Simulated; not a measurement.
## Al₂Ru (I4/mmm), one atom moved over a plane

All numbers below come from DFT PBEsol, scalar-relativistic, plane waves, PAW. Settings: plane waves to 420 eV, k-mesh 22×22×22 (Γ-centred), Gaussian smearing 0.15 eV. No spin polarisation. Energies are free energies at this smearing, counted from the undisturbed cell; pressure is positive in compression.

Zero of the scan (relaxed at this level; it needn't be the usual structure):

```xyz
3
Lattice="-1.5607 1.5607 4.2116 1.5607 -1.5607 4.2116 1.5607 1.5607 -4.2116" Properties=species:S:1:pos:R:3 pbc="T T T"
Al    0.0000    0.0000    5.5515
Al    0.0000    0.0000    2.8716
Ru    0.0000    0.0000    0.0000
```

Atom 3 (Ru) is moved by p along (0.000, 1.000, 0.000) and q along (0.000, 0.000, 1.000) (Å), all else fixed. Points are written (p, q).

Energy above the undisturbed cell in eV/cell (a dash: not computed):

| p \ q | -0.300 | -0.150 | 0.000 | 0.150 | 0.300 |
| --- | --- | --- | --- | --- | --- |
| -0.300 | 0.86 | 0.51 | 0.40 | 0.51 | 0.86 |
| -0.150 | 0.50 | – | 0.10 | – | 0.50 |
| 0.000 | 0.38 | 0.09 | 0.00 | 0.09 | 0.38 |
| 0.150 | 0.50 | – | 0.10 | – | 0.50 |
| 0.300 | 0.86 | 0.51 | 0.40 | 0.51 | 0.86 |

Pressure in GPa:

```csv
p \ q,-0.300,-0.150,0.000,0.150,0.300
-0.300,10.9,6.6,5.2,6.6,10.9
-0.150,6.8,–,1.3,–,6.8
0.000,5.4,1.4,0.0,1.4,5.4
0.150,6.8,–,1.3,–,6.8
0.300,10.9,6.6,5.2,6.6,10.9
```

Cost: 8 runs of about 8.6 core-minutes in all, on Intel Xeon Platinum 8488C (Sapphire Rapids) (shared hosts).